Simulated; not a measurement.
Crystal: CuO.

```
Cu O
1.0
     2.87950    0.00000    0.00000
     0.03907    2.87928    0.00000
     0.01750    0.01724    5.17634
Cu O
2 2
Direct
  0.00000 0.50000 0.00000
  0.50000 0.00000 0.50000
  0.99842 0.00167 0.74989
  0.00158 0.99833 0.25011
```

The cell comes from a database or a generator and needn't be the stable form of this composition.

```yaml
Program: an electronic-structure code
Task: relaxation of cell and atoms
Functional: PBEsol
Potentials_or_basis: built-in PAW earlier set
Cutoff: "930 eV (not typed: the program's choice for these potentials)"
k_mesh: 9 × 9 × 5
Occupations: fermi-dirac, width 0.05 eV
Spin: no spin polarisation
```

At the start: volume 10.73 Å³/atom.

Problem. Where does the relaxation end?

Solution. It ends after 6 steps and the volume is 10.67 Å³/atom (-0.6 %); space group P4_2/mmc (No. 131, to 0.05 Å).

The path:
| step | energy change (eV) | largest force (eV/Å) | volume (Å³) |
| --- | --- | --- | --- |
| 1 | 0.0000 | 0.0127 | 42.92 |
| 2 | -0.0071 | 0.0092 | 42.82 |
| 3 | -0.0096 | 0.0033 | 42.65 |
| 4 | -0.0096 | 0.0024 | 42.66 |
| 5 | -0.0097 | 0.0004 | 42.66 |
| 6 | -0.0097 | 0.0004 | 42.66 |

Final structure:
```xyz
4
Lattice="2.8953 -0.0171 -0.0041 0.0222 2.8952 -0.0041 0.0100 0.0099 5.0896" Properties=species:S:1:pos:R:3 pbc="T T T"
Cu    0.0111    1.4476   -0.0021
Cu    1.4526   -0.0036    2.5427
O     2.9022   -0.0090    3.8130
O     0.0253    2.8970    1.2683
```

Caveat: the plane-wave basis is chosen anew once the cell has moved, so the energies of steps on either side of that aren't comparable; the run has no spin polarisation; the PAW data sets come from PBE, with cores solved anew for the run's functional, which leaves a small shift of forces and pressure.

Timing: the PBEsol cell relaxation behind this (4 atoms in its input) took 6 min (wall time) on 2 threads of Intel Xeon at 2.5 GHz (Skylake/Cascade Lake), with a peak memory of 0.94 GiB. The command was `dft run input.yaml --threads 2 --pin off --max-ram 5632MiB --backend cpu --events-out ev --progress --plain --runs-dir out`. The host was shared, so the time is rough. The program was a development build.
